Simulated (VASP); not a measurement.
A run of VASP 6.6.1 is set up as follows.

The input INCAR:

```
SYSTEM = CsH
PREC = Accurate
ENCUT = 600
EDIFF = 1E-6
ISMEAR = 0
SIGMA = 0.02
LREAL = .False.
LASPH = .True.
NELM = 100
ALGO = Normal
ISIF = 3
LWAVE = .False.
LCHARG = .False.
GGA = PS
IBRION = 2
NSW = 100
EDIFFG = -0.005
```

The input KPOINTS:

```
Automatic mesh
0
Gamma
  8 8 8
  0 0 0
```

POSCAR

```
CsH
1.0
    3.8184085400      0.0000000000      0.0000000000
    0.0000000000      3.8184085400      0.0000000000
    0.0000000000      0.0000000000      3.8184085400
Cs H
1 1
Direct
    0.0000000000      0.0000000000      0.0000000000
    0.5000000000      0.5000000000      0.5000000000
```

Potentials or basis: VASP PAW PBE potentials, release 64 (Cs_sv, H).

Command:

```console
$ cat potpaw_PBE.64/Cs_sv/POTCAR potpaw_PBE.64/H/POTCAR > POTCAR
$ mpirun -np 1 vasp_std > vasp.out
```

Question: Estimate the space group after relaxing (to 0.05 Å).

Answer: Pm-3m (No. 221).

Question: Predict the relaxed cell.

Answer: a = 3.733 Å, b = 3.733 Å, c = 3.733 Å, α = 90.00°, β = 90.00°, γ = 90.00°.

Question: Predict the relaxed volume.

Answer: 26.00 Å³/atom.

Final structure:
```xyz
2
Lattice="3.7327 0.0000 0.0000 0.0000 3.7327 0.0000 0.0000 0.0000 3.7327" Properties=species:S:1:pos:R:3 pbc="T T T"
Cs    0.0000    0.0000    0.0000
H     1.8663    1.8663    1.8663
```

Caveat: the PAW data sets were made with another functional, which shifts forces and pressure a little.

The PBEsol cell relaxation behind this (2 atoms in its input) took 18 s of wall time on one MPI rank of Intel Xeon 6975P-C (Granite Rapids). The host was shared, so the time is rough.
